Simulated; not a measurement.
**ScCuO2 single point**

Input file of the program:

```yaml
crystal:
  lattice:
    - [3.26867491, 0.0, 11.55860163]
    - [-1.63433746, 2.83075856, 0.0]
    - [3.26867491, 0.0, -11.55860163]
  atoms:
    - { symbol: Cu, position: [0.29165, 0.6667, 0.04165] }
    - { symbol: Cu, position: [0.79165, 0.6667, 0.54165] }
    - { symbol: Cu, position: [0.2083, 0.3333, 0.4583] }
    - { symbol: Cu, position: [0.7083, 0.3333, 0.9583] }
    - { symbol: Sc, position: [0.0, 0.0, 0.0] }
    - { symbol: Sc, position: [0.5, 0.0, 0.5] }
    - { symbol: Sc, position: [0.25, 0.0, 0.75] }
    - { symbol: Sc, position: [0.75, 0.0, 0.25] }
    - { symbol: O, position: [0.211495, 0.6667, 0.121805] }
    - { symbol: O, position: [0.711495, 0.6667, 0.621805] }
    - { symbol: O, position: [0.128145, 0.3333, 0.538455] }
    - { symbol: O, position: [0.628145, 0.3333, 0.038455] }
    - { symbol: O, position: [0.371805, 0.6667, 0.961495] }
    - { symbol: O, position: [0.871805, 0.6667, 0.461495] }
    - { symbol: O, position: [0.288505, 0.3334, 0.378195] }
    - { symbol: O, position: [0.788505, 0.3334, 0.878195] }
  symmetry: { tolerance: 0.0003 }
kpoints:
  mp_grid: { grid: [6, 6, 6], shift: [0, 0, 0] }
magnetization:
  spin_polarized: false
scf:
  occupations: { method: fermi_dirac }
  lower_state_search: "off"
  max_iter: 200
hamiltonian:
  pseudopotentials: { kind: paw }
  xc: pbe
basis:
  ecutwfc: 420
  fft_grid_basis: typed
output:
  forces: true
  stress: true
  eigenvalues: true
  bader: true
  populations: true
  elf: true
  write_potential: true
  volumetric_format: npy
  dos:
    e_range: [-12, 8]
    de: 0.05
    projected: { site_lists: { Cu: [Cu], O: [O], Sc: [Sc] } }
checkpoint:
  read: saved_state
```

The run starts from an earlier solution of this cell. 

Excerpt of what it printed:

```
SCF iter   1: F=—  Δρ=6.06e-4  dr2=3.78e-4
SCF iter   2: F=—  Δρ=3.46e-4  dr2=1.40e-4
SCF iter   3: F=—  Δρ=3.31e-4  dr2=1.46e-4
SCF iter   4: F=—  Δρ=6.62e-5  dr2=6.40e-6
SCF iter   5: F=—  Δρ=2.50e-5  dr2=1.01e-6
SCF iter   6: F=—  Δρ=8.83e-6  dr2=1.50e-7
SCF iter   7: F=-39601.4726 eV  Δρ=3.81e-6  dr2=2.42e-8
Free energy (F): -39601.4726 eV
Harris-Foulkes:  -39601.4726 eV  (|F-HF|=2.71e-9)
Internal energy: -39601.4726 eV  (E = F + TS)
E sigma→0 (E₀):  -39601.4726 eV
Entropy (-TS):    0.0000 eV (-0.001 meV/atom)
Fermi energy:    10.0404 eV
--- Per-component energies (eV) ---
  E_band       = -2613.9603
  E_kinetic    = 3643.9450
  E_local      = -26839.3826  (includes V_loc(G=0)·N_el)
  E_nonlocal   = 2278.4082
  E_hartree    = 11305.2773
  E_xc         = -1364.8792
  E_vxc        = -1730.4463  (∫ρ·V_xc dr)
  E_paw        = -11748.4479  (= ΣΔE_a)
  E_vpaw       = -2577.0820  (= ΣTr[D̂ρ^β])
  E_aug_tail   = 0.0210  (compensation charges beyond the density's cutoff)
  E_ewald      = -16876.4144
  E_smearing   =  0.0000  (= −TS)
--- Forces (eV/Å), atoms counted from 1 ---
  atom   1  Cu    -0.0002    -0.0001     0.0000
  atom   2  Cu    -0.0002    -0.0001     0.0000
  atom   3  Cu     0.0002     0.0001     0.0000
  atom   4  Cu     0.0002     0.0001     0.0000
  atom   5  Sc     0.0000     0.0000     0.0000
  atom   6  Sc     0.0000     0.0000     0.0000
  atom   7  Sc     0.0000     0.0000     0.0000
  atom   8  Sc     0.0000     0.0000     0.0000
  atom   9  O      0.0002     0.0001    -0.1512
  atom  10  O      0.0002     0.0001    -0.1512
  atom  11  O     -0.0002    -0.0001    -0.1512
  atom  12  O     -0.0002    -0.0001    -0.1512
  atom  13  O      0.0002     0.0001     0.1512
  atom  14  O      0.0002     0.0001     0.1512
  atom  15  O     -0.0002    -0.0001     0.1512
  atom  16  O     -0.0002    -0.0001     0.1512
--- Stress (GPa, compression-positive) ---
       -3.1635      -0.0011       0.0000
       -0.0011      -3.1623       0.0000
        0.0000       0.0000      -4.8357
  P = ⅓ Tr σ = -3.7205 GPa (-37.205 kbar)
--- Löwdin populations: 16 sites ---
  site symbol       q [e]
     0     Cu     18.4052
     1     Cu     18.4052
     2     Cu     18.4052
     3     Cu     18.4052
     4     Sc      9.8294
     5     Sc      9.8294
     6     Sc      9.8294
     7     Sc      9.8294
     8      O      6.8120
     9      O      6.8120
    10      O      6.8120
    11      O      6.8120
    12      O      6.8120
    13      O      6.8120
    14      O      6.8120
    15      O      6.8120
  spilling = 0.0034 (of n_electrons = 168.0000)
--- Bader charges: 16 sites ---
  site symbol  charge [e]  shift [e]
     0     Cu      0.5501     0.0051
     1     Cu      0.5501     0.0052
     2     Cu      0.5501     0.0052
     3     Cu      0.5501     0.0051
     4     Sc      2.0366     0.0004
     5     Sc      2.0366     0.0004
     6     Sc      2.0366     0.0004
     7     Sc      2.0366     0.0004
     8      O     -1.2933     0.0027
     9      O     -1.2933     0.0028
    10      O     -1.2933     0.0028
    11      O     -1.2933     0.0027
    12      O     -1.2933     0.0027
    13      O     -1.2933     0.0028
    14      O     -1.2933     0.0028
    15      O     -1.2933     0.0027
```

Origin: a database entry at a rescaled volume.

Time and hardware: the run behind this (16 atoms in its input) took 4.8 min of wall time on one thread (processor not recorded). The program was a development build.
